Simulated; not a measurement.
**TaS₂: eigenvalues along the path**

```yaml
crystal:
  lattice:
    - [3.31400, 0.00000, 0.00000]
    - [-1.65700, 2.87001, 0.00000]
    - [0.00000, 0.00000, 12.09700]
  atoms:
    - { symbol: Ta, position: [0.00000, 0.00000, 0.25000] }
    - { symbol: Ta, position: [0.00000, 0.00000, 0.75000] }
    - { symbol: S, position: [0.33333, 0.66667, 0.12120] }
    - { symbol: S, position: [0.66667, 0.33333, 0.62120] }
    - { symbol: S, position: [0.33333, 0.66667, 0.37880] }
    - { symbol: S, position: [0.66667, 0.33333, 0.87880] }
```

Atoms are numbered in the order listed.

The cell is COD entry 9007815, as deposited and not checked against the literature; nothing was relaxed.

No spin–orbit coupling, which matters for the heavy atoms here.

All numbers below come from DFT, PBEsol, all-electron LAPW, scalar-relativistic.

Sampling and basis: a Γ-centred 7×7×2 k mesh, Fermi–Dirac smearing of 0.01 eV, basis error target 0.5 meV/atom, no spin polarisation; the mesh is coarse along some axis.

Path points, in fractions of the reciprocal vectors: Γ (0.000, 0.000, 0.000), M (0.500, 0.000, 0.000), K (0.333, 0.333, 0.000), A (0.000, 0.000, 0.500), L (0.500, 0.000, 0.500), H (0.333, 0.333, 0.500). Levels in eV from the Fermi level; bands 54 to 79, counted from the lowest band of the run. The gap is zero.

```
# k(1/Å) point b54 b55 b56 b57 b58 b59 b60 b61 b62 b63 b64 b65 b66 b67 b68 b69 b70 b71 b72 b73 b74 b75 b76 b77 b78 b79
0.000 Γ -19.63 -14.20 -13.92 -12.73 -12.21 -6.25 -5.02 -2.58 -2.43 -2.43 -2.39 -2.39 -1.27 -1.27 -1.23 -1.23 -0.14 0.63 1.72 3.21 3.21 3.37 3.37 3.43 3.43 3.49
0.078 - -19.63 -14.18 -13.91 -12.72 -12.21 -6.23 -5.00 -2.61 -2.49 -2.45 -2.41 -2.37 -1.33 -1.31 -1.26 -1.23 -0.13 0.62 1.66 3.21 3.25 3.34 3.37 3.41 3.45 3.47
0.156 - -19.63 -14.13 -13.85 -12.70 -12.20 -6.16 -4.93 -2.70 -2.66 -2.61 -2.36 -2.32 -1.50 -1.40 -1.34 -1.25 -0.13 0.61 1.50 3.23 3.25 3.29 3.37 3.37 3.47 3.48
0.235 - -19.63 -14.04 -13.76 -12.67 -12.18 -6.05 -4.83 -2.92 -2.86 -2.84 -2.29 -2.23 -1.74 -1.55 -1.47 -1.29 -0.15 0.56 1.26 3.06 3.22 3.24 3.38 3.43 3.55 3.56
0.313 - -19.63 -13.91 -13.64 -12.62 -12.15 -5.90 -4.69 -3.23 -3.15 -3.02 -2.19 -2.12 -2.01 -1.72 -1.63 -1.37 -0.21 0.47 0.98 2.88 3.14 3.25 3.39 3.49 3.66 3.76
0.391 - -19.63 -13.76 -13.49 -12.56 -12.11 -5.73 -4.53 -3.57 -3.46 -3.21 -2.31 -2.07 -1.99 -1.91 -1.81 -1.49 -0.29 0.32 0.70 2.75 3.08 3.30 3.35 3.67 3.74 4.00
0.469 - -19.63 -13.58 -13.32 -12.49 -12.08 -5.54 -4.39 -3.90 -3.75 -3.43 -2.62 -2.10 -1.99 -1.94 -1.84 -1.63 -0.39 0.10 0.43 2.70 3.05 3.33 3.39 3.82 3.88 4.23
0.547 - -19.63 -13.39 -13.13 -12.42 -12.04 -5.38 -4.42 -4.13 -3.91 -3.66 -2.93 -2.28 -2.16 -1.81 -1.77 -1.69 -0.50 -0.13 0.18 2.74 3.06 3.32 3.53 3.89 4.09 4.43
0.626 - -19.63 -13.18 -12.94 -12.34 -11.99 -5.31 -4.69 -4.24 -3.89 -3.86 -3.22 -2.45 -2.33 -1.90 -1.69 -1.54 -0.60 -0.33 -0.03 2.84 3.10 3.35 3.68 3.95 4.28 4.61
0.704 - -19.63 -12.98 -12.75 -12.26 -11.96 -5.36 -4.98 -4.24 -4.12 -3.77 -3.48 -2.60 -2.47 -2.00 -1.58 -1.40 -0.68 -0.46 -0.18 2.99 3.19 3.40 3.82 4.00 4.45 4.76
0.782 - -19.63 -12.78 -12.58 -12.19 -11.92 -5.49 -5.24 -4.33 -4.15 -3.72 -3.71 -2.73 -2.60 -2.09 -1.49 -1.29 -0.75 -0.53 -0.24 3.17 3.31 3.49 3.93 4.05 4.58 4.87
0.860 - -19.63 -12.60 -12.43 -12.12 -11.89 -5.65 -5.46 -4.50 -4.04 -3.91 -3.71 -2.83 -2.70 -2.14 -1.42 -1.19 -0.81 -0.54 -0.22 3.39 3.45 3.58 3.98 4.10 4.71 4.95
0.938 - -19.63 -12.46 -12.32 -12.07 -11.88 -5.79 -5.63 -4.63 -4.05 -3.96 -3.73 -2.91 -2.77 -2.18 -1.37 -1.13 -0.85 -0.51 -0.17 3.57 3.63 3.67 3.98 4.14 4.83 5.00
1.016 - -19.63 -12.36 -12.25 -12.03 -11.87 -5.88 -5.73 -4.71 -4.14 -3.89 -3.77 -2.95 -2.81 -2.20 -1.34 -1.09 -0.87 -0.46 -0.12 3.67 3.74 3.88 3.98 4.16 4.92 5.03
1.095 M -19.63 -12.33 -12.23 -12.02 -11.86 -5.91 -5.76 -4.74 -4.16 -3.86 -3.79 -2.97 -2.83 -2.21 -1.34 -1.07 -0.88 -0.43 -0.10 3.70 3.77 3.97 4.06 4.13 4.89 4.95
1.140 - -19.63 -12.32 -12.23 -12.01 -11.86 -5.90 -5.76 -4.75 -4.18 -3.86 -3.79 -2.97 -2.83 -2.20 -1.38 -1.12 -0.88 -0.41 -0.07 3.69 3.76 3.99 4.08 4.13 4.90 4.95
1.185 - -19.63 -12.31 -12.22 -12.01 -11.86 -5.87 -5.74 -4.75 -4.21 -3.84 -3.79 -2.98 -2.82 -2.18 -1.51 -1.23 -0.90 -0.35 -0.01 3.65 3.73 4.05 4.12 4.13 4.93 4.97
1.230 - -19.63 -12.30 -12.21 -12.00 -11.86 -5.83 -5.70 -4.77 -4.27 -3.82 -3.79 -3.01 -2.81 -2.16 -1.70 -1.40 -0.93 -0.27 0.06 3.60 3.68 4.11 4.15 4.20 4.89 4.98
1.275 - -19.63 -12.28 -12.19 -11.99 -11.85 -5.77 -5.66 -4.79 -4.34 -3.79 -3.79 -3.03 -2.79 -2.12 -1.92 -1.59 -0.97 -0.18 0.14 3.53 3.61 4.10 4.27 4.27 4.81 4.98
1.320 - -19.63 -12.26 -12.17 -11.98 -11.84 -5.69 -5.60 -4.81 -4.42 -3.80 -3.76 -3.05 -2.77 -2.17 -2.08 -1.81 -1.03 -0.10 0.21 3.45 3.52 4.11 4.35 4.40 4.75 4.93
1.365 - -19.63 -12.23 -12.15 -11.96 -11.84 -5.59 -5.52 -4.85 -4.51 -3.80 -3.72 -3.07 -2.73 -2.43 -2.05 -2.04 -1.10 0.00 0.28 3.34 3.41 4.13 4.43 4.47 4.79 4.84
1.411 - -19.63 -12.20 -12.12 -11.94 -11.83 -5.48 -5.44 -4.88 -4.61 -3.81 -3.67 -3.09 -2.70 -2.70 -2.27 -2.02 -1.18 0.09 0.35 3.22 3.28 4.16 4.45 4.52 4.74 4.96
1.456 - -19.63 -12.17 -12.10 -11.92 -11.82 -5.35 -5.35 -4.92 -4.70 -3.83 -3.62 -3.09 -2.96 -2.65 -2.49 -2.00 -1.27 0.20 0.42 3.08 3.13 4.22 4.41 4.60 4.64 5.17
1.501 - -19.63 -12.14 -12.07 -11.90 -11.81 -5.26 -5.22 -4.96 -4.79 -3.86 -3.57 -3.21 -3.09 -2.70 -2.61 -1.97 -1.37 0.31 0.49 2.93 2.98 4.28 4.37 4.55 4.68 5.39
1.546 - -19.63 -12.11 -12.05 -11.88 -11.81 -5.16 -5.07 -4.99 -4.87 -3.91 -3.52 -3.46 -3.08 -2.90 -2.56 -1.95 -1.47 0.42 0.56 2.78 2.83 4.34 4.36 4.47 4.75 5.61
1.591 - -19.63 -12.08 -12.03 -11.87 -11.81 -5.07 -5.02 -4.93 -4.91 -3.97 -3.68 -3.47 -3.07 -3.06 -2.52 -1.93 -1.57 0.53 0.63 2.64 2.69 4.32 4.41 4.45 4.81 5.81
1.636 - -19.63 -12.05 -12.02 -11.85 -11.81 -5.04 -4.99 -4.98 -4.76 -4.05 -3.88 -3.42 -3.18 -3.06 -2.48 -1.91 -1.67 0.63 0.69 2.52 2.57 4.31 4.36 4.55 4.84 5.98
1.681 - -19.63 -12.03 -12.02 -11.83 -11.81 -5.05 -5.02 -4.91 -4.62 -4.13 -4.03 -3.37 -3.27 -3.04 -2.46 -1.87 -1.75 0.70 0.73 2.44 2.48 4.31 4.33 4.65 4.82 6.04
1.727 K -19.63 -12.02 -12.02 -11.82 -11.82 -5.04 -5.04 -4.89 -4.56 -4.13 -4.13 -3.32 -3.32 -3.04 -2.45 -1.82 -1.82 0.74 0.74 2.41 2.45 4.32 4.32 4.75 4.75 6.02
1.817 - -19.63 -12.06 -12.02 -11.85 -11.81 -5.03 -4.99 -4.98 -4.70 -4.13 -3.85 -3.38 -3.23 -3.06 -2.48 -1.89 -1.68 0.64 0.66 2.52 2.58 4.32 4.33 4.48 4.90 6.05
1.907 - -19.63 -12.15 -12.07 -11.90 -11.81 -5.12 -4.93 -4.88 -4.87 -4.03 -3.50 -3.37 -3.13 -3.11 -2.53 -1.87 -1.49 0.44 0.46 2.76 2.89 4.19 4.30 4.38 4.86 5.89
1.997 - -19.63 -12.28 -12.16 -11.97 -11.82 -5.20 -4.99 -4.76 -4.69 -3.99 -3.46 -3.21 -3.04 -2.94 -2.59 -1.78 -1.29 0.19 0.26 2.90 3.25 4.00 4.22 4.42 4.54 5.72
2.088 - -19.63 -12.46 -12.30 -12.05 -11.85 -5.21 -5.00 -4.51 -4.45 -4.05 -3.51 -3.27 -2.70 -2.66 -2.63 -1.67 -1.09 -0.02 0.11 2.83 3.58 3.95 4.08 4.09 4.41 5.57
2.178 - -19.63 -12.68 -12.48 -12.14 -11.89 -5.16 -4.91 -4.19 -4.18 -4.17 -3.60 -3.27 -2.63 -2.44 -2.32 -1.55 -0.90 -0.15 0.00 2.68 3.61 3.86 3.87 3.91 4.31 5.45
2.268 - -19.63 -12.92 -12.69 -12.23 -11.94 -5.11 -4.74 -4.28 -3.90 -3.82 -3.74 -3.18 -2.59 -2.20 -2.06 -1.45 -0.72 -0.17 -0.05 2.58 3.29 3.67 3.72 3.99 4.14 5.30
2.359 - -19.63 -13.16 -12.92 -12.33 -11.99 -5.16 -4.49 -4.24 -3.92 -3.67 -3.41 -2.96 -2.49 -2.04 -1.91 -1.37 -0.56 -0.08 -0.03 2.55 3.09 3.45 3.56 3.94 4.03 5.02
2.449 - -19.63 -13.40 -13.14 -12.42 -12.04 -5.34 -4.24 -4.07 -4.02 -3.48 -2.99 -2.64 -2.34 -1.98 -1.89 -1.32 -0.42 0.08 0.14 2.60 3.02 3.27 3.42 3.73 3.99 4.70
2.539 - -19.63 -13.63 -13.36 -12.51 -12.08 -5.57 -4.38 -3.79 -3.71 -3.29 -2.57 -2.28 -2.13 -2.03 -1.96 -1.28 -0.31 0.25 0.44 2.69 3.05 3.18 3.33 3.55 3.90 4.34
2.629 - -19.63 -13.82 -13.55 -12.58 -12.13 -5.79 -4.58 -3.42 -3.35 -3.10 -2.19 -2.13 -2.07 -1.93 -1.88 -1.26 -0.22 0.41 0.79 2.82 3.15 3.19 3.28 3.40 3.79 3.99
2.720 - -19.63 -13.98 -13.71 -12.65 -12.16 -5.98 -4.76 -3.05 -3.00 -2.91 -2.25 -2.20 -1.86 -1.64 -1.62 -1.25 -0.16 0.53 1.13 2.99 3.26 3.26 3.29 3.30 3.66 3.68
2.810 - -19.63 -14.10 -13.83 -12.69 -12.19 -6.13 -4.90 -2.74 -2.73 -2.68 -2.34 -2.30 -1.57 -1.43 -1.41 -1.24 -0.13 0.60 1.43 3.19 3.24 3.34 3.34 3.35 3.43 3.55
2.900 - -19.63 -14.18 -13.90 -12.72 -12.21 -6.22 -4.99 -2.62 -2.51 -2.47 -2.41 -2.36 -1.36 -1.31 -1.27 -1.23 -0.13 0.62 1.65 3.21 3.27 3.33 3.38 3.41 3.43 3.49
2.991 Γ -19.63 -14.20 -13.92 -12.73 -12.21 -6.25 -5.02 -2.58 -2.43 -2.43 -2.39 -2.39 -1.27 -1.27 -1.23 -1.23 -0.14 0.63 1.72 3.21 3.21 3.37 3.37 3.43 3.43 3.49
3.009 - -19.63 -14.20 -13.92 -12.73 -12.22 -6.25 -5.02 -2.57 -2.43 -2.43 -2.39 -2.39 -1.27 -1.27 -1.23 -1.23 -0.16 0.64 1.72 3.21 3.21 3.37 3.37 3.43 3.43 3.49
3.028 - -19.63 -14.20 -13.93 -12.72 -12.22 -6.24 -5.04 -2.55 -2.43 -2.43 -2.39 -2.39 -1.27 -1.27 -1.23 -1.23 -0.20 0.68 1.72 3.21 3.21 3.36 3.36 3.44 3.44 3.49
3.046 - -19.63 -14.20 -13.93 -12.71 -12.23 -6.23 -5.07 -2.51 -2.43 -2.43 -2.39 -2.39 -1.27 -1.27 -1.23 -1.23 -0.27 0.73 1.71 3.21 3.21 3.35 3.35 3.44 3.44 3.49
3.065 - -19.63 -14.19 -13.94 -12.70 -12.24 -6.21 -5.11 -2.46 -2.43 -2.43 -2.39 -2.39 -1.27 -1.27 -1.23 -1.23 -0.36 0.79 1.70 3.22 3.22 3.35 3.35 3.45 3.45 3.49
3.083 - -19.63 -14.19 -13.95 -12.68 -12.25 -6.18 -5.16 -2.42 -2.42 -2.40 -2.39 -2.39 -1.27 -1.27 -1.24 -1.24 -0.45 0.86 1.69 3.22 3.22 3.34 3.34 3.45 3.45 3.49
3.102 - -19.63 -14.18 -13.96 -12.66 -12.27 -6.15 -5.21 -2.42 -2.42 -2.39 -2.39 -2.32 -1.27 -1.27 -1.24 -1.24 -0.56 0.93 1.67 3.22 3.22 3.33 3.33 3.46 3.46 3.49
3.120 - -19.63 -14.17 -13.98 -12.64 -12.28 -6.11 -5.27 -2.42 -2.42 -2.39 -2.39 -2.24 -1.26 -1.26 -1.24 -1.24 -0.67 1.00 1.65 3.22 3.22 3.32 3.32 3.47 3.47 3.49
3.139 - -19.63 -14.16 -13.99 -12.62 -12.30 -6.07 -5.33 -2.42 -2.42 -2.40 -2.40 -2.15 -1.26 -1.26 -1.24 -1.24 -0.78 1.07 1.63 3.23 3.23 3.31 3.31 3.47 3.47 3.49
3.158 - -19.63 -14.15 -14.00 -12.60 -12.33 -6.02 -5.40 -2.42 -2.42 -2.40 -2.40 -2.05 -1.26 -1.26 -1.24 -1.24 -0.90 1.13 1.60 3.23 3.23 3.30 3.30 3.48 3.48 3.49
3.176 - -19.63 -14.14 -14.02 -12.57 -12.35 -5.97 -5.46 -2.42 -2.42 -2.40 -2.40 -1.95 -1.26 -1.26 -1.24 -1.24 -1.02 1.20 1.57 3.23 3.23 3.29 3.29 3.48 3.48 3.49
3.195 - -19.63 -14.12 -14.04 -12.54 -12.37 -5.92 -5.53 -2.41 -2.41 -2.40 -2.40 -1.84 -1.26 -1.26 -1.24 -1.24 -1.14 1.26 1.54 3.24 3.24 3.28 3.28 3.48 3.48 3.49
3.213 - -19.63 -14.11 -14.05 -12.51 -12.40 -5.86 -5.60 -2.41 -2.41 -2.40 -2.40 -1.73 -1.26 -1.25 -1.25 -1.25 -1.25 1.31 1.50 3.25 3.25 3.27 3.27 3.49 3.49 3.49
3.232 - -19.63 -14.10 -14.07 -12.49 -12.43 -5.80 -5.67 -2.41 -2.41 -2.41 -2.41 -1.61 -1.37 -1.25 -1.25 -1.25 -1.25 1.37 1.46 3.25 3.25 3.27 3.27 3.49 3.49 3.49
3.250 A -19.63 -14.08 -14.08 -12.46 -12.46 -5.74 -5.74 -2.41 -2.41 -2.41 -2.41 -1.49 -1.49 -1.25 -1.25 -1.25 -1.25 1.41 1.41 3.26 3.26 3.26 3.26 3.49 3.49 3.49
3.328 - -19.63 -14.06 -14.06 -12.45 -12.45 -5.71 -5.71 -2.47 -2.47 -2.39 -2.39 -1.60 -1.60 -1.28 -1.28 -1.18 -1.18 1.37 1.37 3.27 3.27 3.28 3.28 3.46 3.46 3.50
3.407 - -19.63 -14.01 -14.01 -12.43 -12.43 -5.65 -5.65 -2.64 -2.64 -2.34 -2.34 -1.81 -1.81 -1.37 -1.37 -1.08 -1.08 1.26 1.26 3.28 3.28 3.31 3.31 3.41 3.41 3.55
3.485 - -19.63 -13.92 -13.92 -12.41 -12.41 -5.55 -5.55 -2.89 -2.89 -2.26 -2.26 -2.05 -2.05 -1.51 -1.51 -1.02 -1.02 1.08 1.08 3.20 3.20 3.29 3.29 3.44 3.44 3.69
3.563 - -19.63 -13.80 -13.80 -12.37 -12.37 -5.41 -5.41 -3.20 -3.20 -2.30 -2.30 -2.16 -2.16 -1.67 -1.67 -1.02 -1.02 0.85 0.85 3.11 3.11 3.25 3.25 3.56 3.56 3.91
3.641 - -19.63 -13.65 -13.65 -12.32 -12.32 -5.26 -5.26 -3.53 -3.53 -2.57 -2.57 -2.04 -2.04 -1.85 -1.85 -1.06 -1.06 0.59 0.59 3.06 3.06 3.20 3.20 3.71 3.71 4.15
3.719 - -19.63 -13.47 -13.47 -12.27 -12.27 -5.10 -5.10 -3.85 -3.85 -2.85 -2.85 -2.06 -2.06 -1.87 -1.87 -1.14 -1.14 0.33 0.33 3.06 3.06 3.17 3.17 3.88 3.88 4.39
3.798 - -19.63 -13.28 -13.28 -12.21 -12.21 -4.99 -4.99 -4.12 -4.12 -3.11 -3.11 -2.23 -2.23 -1.74 -1.74 -1.23 -1.23 0.09 0.09 3.10 3.10 3.17 3.17 4.06 4.06 4.62
3.876 - -19.63 -13.08 -13.08 -12.15 -12.15 -4.99 -4.99 -4.28 -4.28 -3.35 -3.35 -2.40 -2.40 -1.61 -1.61 -1.33 -1.33 -0.10 -0.10 3.19 3.19 3.21 3.21 4.23 4.23 4.82
3.954 - -19.63 -12.89 -12.89 -12.09 -12.09 -5.14 -5.14 -4.31 -4.31 -3.55 -3.55 -2.54 -2.54 -1.49 -1.49 -1.43 -1.43 -0.23 -0.23 3.28 3.28 3.30 3.30 4.37 4.37 4.99
4.032 - -19.63 -12.70 -12.70 -12.04 -12.04 -5.34 -5.34 -4.34 -4.34 -3.66 -3.66 -2.67 -2.67 -1.51 -1.51 -1.38 -1.38 -0.29 -0.29 3.39 3.39 3.44 3.44 4.46 4.46 5.13
4.110 - -19.63 -12.53 -12.53 -11.99 -11.99 -5.54 -5.54 -4.41 -4.41 -3.71 -3.71 -2.77 -2.77 -1.57 -1.57 -1.30 -1.30 -0.28 -0.28 3.50 3.50 3.60 3.60 4.49 4.49 5.22
4.189 - -19.63 -12.40 -12.40 -11.96 -11.96 -5.69 -5.69 -4.50 -4.50 -3.73 -3.73 -2.84 -2.84 -1.60 -1.60 -1.25 -1.25 -0.24 -0.24 3.62 3.62 3.76 3.76 4.46 4.46 5.29
4.267 - -19.63 -12.32 -12.32 -11.94 -11.94 -5.79 -5.79 -4.56 -4.56 -3.74 -3.74 -2.89 -2.89 -1.62 -1.62 -1.21 -1.21 -0.19 -0.19 3.70 3.70 3.92 3.92 4.38 4.38 5.33
4.345 L -19.63 -12.29 -12.29 -11.93 -11.93 -5.82 -5.82 -4.58 -4.58 -3.74 -3.74 -2.90 -2.90 -1.63 -1.63 -1.20 -1.20 -0.17 -0.17 3.73 3.73 4.01 4.01 4.33 4.33 5.34
4.390 - -19.63 -12.28 -12.28 -11.93 -11.93 -5.82 -5.82 -4.58 -4.58 -3.74 -3.74 -2.90 -2.90 -1.62 -1.62 -1.25 -1.25 -0.15 -0.15 3.72 3.72 4.02 4.02 4.33 4.33 5.31
4.435 - -19.63 -12.28 -12.28 -11.93 -11.93 -5.79 -5.79 -4.60 -4.60 -3.74 -3.74 -2.91 -2.91 -1.62 -1.62 -1.37 -1.37 -0.10 -0.10 3.69 3.69 4.07 4.07 4.36 4.36 5.22
4.480 - -19.63 -12.26 -12.26 -11.92 -11.92 -5.75 -5.75 -4.62 -4.62 -3.74 -3.74 -2.91 -2.91 -1.61 -1.61 -1.54 -1.54 -0.03 -0.03 3.65 3.65 4.13 4.13 4.40 4.40 5.11
4.525 - -19.63 -12.24 -12.24 -11.91 -11.91 -5.70 -5.70 -4.65 -4.65 -3.75 -3.75 -2.91 -2.91 -1.76 -1.76 -1.60 -1.60 0.05 0.05 3.58 3.58 4.19 4.19 4.49 4.49 4.99
4.571 - -19.63 -12.22 -12.22 -11.90 -11.90 -5.62 -5.62 -4.69 -4.69 -3.75 -3.75 -2.91 -2.91 -1.99 -1.99 -1.60 -1.60 0.12 0.12 3.49 3.49 4.24 4.24 4.61 4.61 4.88
4.616 - -19.63 -12.20 -12.20 -11.89 -11.89 -5.54 -5.54 -4.74 -4.74 -3.75 -3.75 -2.90 -2.90 -2.24 -2.24 -1.60 -1.60 0.19 0.19 3.37 3.37 4.28 4.28 4.75 4.75 4.80
4.661 - -19.63 -12.17 -12.17 -11.88 -11.88 -5.44 -5.44 -4.79 -4.79 -3.74 -3.74 -2.88 -2.88 -2.49 -2.49 -1.61 -1.61 0.27 0.27 3.24 3.24 4.27 4.27 4.78 4.78 4.93
4.706 - -19.63 -12.14 -12.14 -11.87 -11.87 -5.34 -5.34 -4.85 -4.85 -3.74 -3.74 -2.86 -2.86 -2.74 -2.74 -1.63 -1.63 0.35 0.35 3.10 3.10 4.22 4.22 4.82 4.82 5.11
4.751 - -19.63 -12.11 -12.11 -11.85 -11.85 -5.22 -5.22 -4.90 -4.90 -3.75 -3.75 -2.97 -2.97 -2.83 -2.83 -1.65 -1.65 0.43 0.43 2.95 2.95 4.15 4.15 4.90 4.90 5.29
4.796 - -19.63 -12.08 -12.08 -11.84 -11.84 -5.10 -5.10 -4.96 -4.96 -3.76 -3.76 -3.18 -3.18 -2.81 -2.81 -1.69 -1.69 0.52 0.52 2.80 2.80 4.09 4.09 4.99 4.99 5.47
4.841 - -19.63 -12.06 -12.06 -11.83 -11.83 -5.00 -5.00 -4.97 -4.97 -3.81 -3.81 -3.33 -3.33 -2.78 -2.78 -1.72 -1.72 0.61 0.61 2.66 2.66 4.04 4.04 5.08 5.08 5.63
4.887 - -19.63 -12.04 -12.04 -11.83 -11.83 -5.04 -5.04 -4.86 -4.86 -3.88 -3.88 -3.42 -3.42 -2.75 -2.75 -1.75 -1.75 0.69 0.69 2.54 2.54 4.00 4.00 5.17 5.17 5.77
4.932 - -19.63 -12.03 -12.03 -11.82 -11.82 -5.06 -5.06 -4.78 -4.78 -3.96 -3.96 -3.46 -3.46 -2.74 -2.74 -1.77 -1.77 0.74 0.74 2.46 2.46 3.98 3.98 5.22 5.22 5.86
4.977 H -19.63 -12.02 -12.02 -11.82 -11.82 -5.07 -5.07 -4.75 -4.75 -4.00 -4.00 -3.47 -3.47 -2.73 -2.73 -1.78 -1.78 0.76 0.76 2.43 2.43 3.98 3.98 5.25 5.25 5.89
5.067 - -19.63 -12.04 -12.04 -11.83 -11.83 -5.03 -5.03 -4.85 -4.85 -3.88 -3.88 -3.44 -3.44 -2.75 -2.75 -1.74 -1.74 0.68 0.68 2.55 2.55 3.99 3.99 5.14 5.14 5.82
5.157 - -19.63 -12.11 -12.11 -11.85 -11.85 -5.00 -5.00 -4.93 -4.93 -3.73 -3.73 -3.32 -3.32 -2.81 -2.81 -1.64 -1.64 0.47 0.47 2.81 2.81 4.02 4.02 4.88 4.88 5.69
5.248 - -19.63 -12.23 -12.23 -11.88 -11.88 -5.09 -5.09 -4.76 -4.76 -3.71 -3.71 -3.08 -3.08 -2.84 -2.84 -1.51 -1.51 0.25 0.25 3.06 3.06 4.02 4.02 4.59 4.59 5.56
5.338 - -19.63 -12.40 -12.40 -11.93 -11.93 -5.10 -5.10 -4.54 -4.54 -3.77 -3.77 -2.94 -2.94 -2.69 -2.69 -1.36 -1.36 0.06 0.06 3.15 3.15 3.97 3.97 4.37 4.37 5.47
5.428 - -19.63 -12.60 -12.60 -11.99 -11.99 -5.02 -5.02 -4.34 -4.34 -3.81 -3.81 -2.91 -2.91 -2.40 -2.40 -1.21 -1.21 -0.07 -0.07 3.08 3.08 3.82 3.82 4.24 4.24 5.39
5.519 - -19.63 -12.83 -12.83 -12.06 -12.06 -4.89 -4.89 -4.30 -4.30 -3.64 -3.64 -2.86 -2.86 -2.15 -2.15 -1.09 -1.09 -0.11 -0.11 2.97 2.97 3.61 3.61 4.14 4.14 5.28
5.609 - -19.63 -13.06 -13.06 -12.14 -12.14 -4.81 -4.81 -4.28 -4.28 -3.32 -3.32 -2.75 -2.75 -1.98 -1.98 -1.00 -1.00 -0.05 -0.05 2.91 2.91 3.41 3.41 4.01 4.01 5.09
5.699 - -19.63 -13.29 -13.29 -12.21 -12.21 -4.92 -4.92 -4.08 -4.08 -2.97 -2.97 -2.57 -2.57 -1.94 -1.94 -0.94 -0.94 0.13 0.13 2.93 2.93 3.25 3.25 3.85 3.85 4.82
5.789 - -19.63 -13.51 -13.51 -12.28 -12.28 -5.12 -5.12 -3.75 -3.75 -2.67 -2.67 -2.28 -2.28 -1.99 -1.99 -0.92 -0.92 0.40 0.40 3.00 3.00 3.17 3.17 3.69 3.69 4.49
5.880 - -19.63 -13.71 -13.71 -12.34 -12.34 -5.32 -5.32 -3.39 -3.39 -2.41 -2.41 -2.10 -2.10 -1.95 -1.95 -0.93 -0.93 0.70 0.70 3.09 3.09 3.18 3.18 3.55 3.55 4.15
5.970 - -19.63 -13.87 -13.87 -12.39 -12.39 -5.49 -5.49 -3.03 -3.03 -2.23 -2.23 -2.13 -2.13 -1.65 -1.65 -0.97 -0.97 0.98 0.98 3.18 3.18 3.26 3.26 3.43 3.43 3.83
6.060 - -19.63 -13.98 -13.98 -12.43 -12.43 -5.62 -5.62 -2.71 -2.71 -2.32 -2.32 -1.87 -1.87 -1.43 -1.43 -1.05 -1.05 1.21 1.21 3.26 3.26 3.34 3.34 3.36 3.36 3.60
6.151 - -19.63 -14.06 -14.06 -12.45 -12.45 -5.71 -5.71 -2.49 -2.49 -2.39 -2.39 -1.63 -1.63 -1.29 -1.29 -1.16 -1.16 1.36 1.36 3.27 3.27 3.29 3.29 3.45 3.45 3.50
6.241 A -19.63 -14.08 -14.08 -12.46 -12.46 -5.74 -5.74 -2.41 -2.41 -2.41 -2.41 -1.49 -1.49 -1.25 -1.25 -1.25 -1.25 1.41 1.41 3.26 3.26 3.26 3.26 3.49 3.49 3.49
```

Time and hardware: the run behind this (6 atoms in its input) took 98 s of wall time on 2 threads of Arm Neoverse V2, with a peak memory of 0.67 GiB. The command was `dft run input.yaml --threads 2 --pin off --max-ram 8192MiB --backend cpu --events-out ev --progress --plain --runs-dir out`. The host was shared, and the program was a development build.
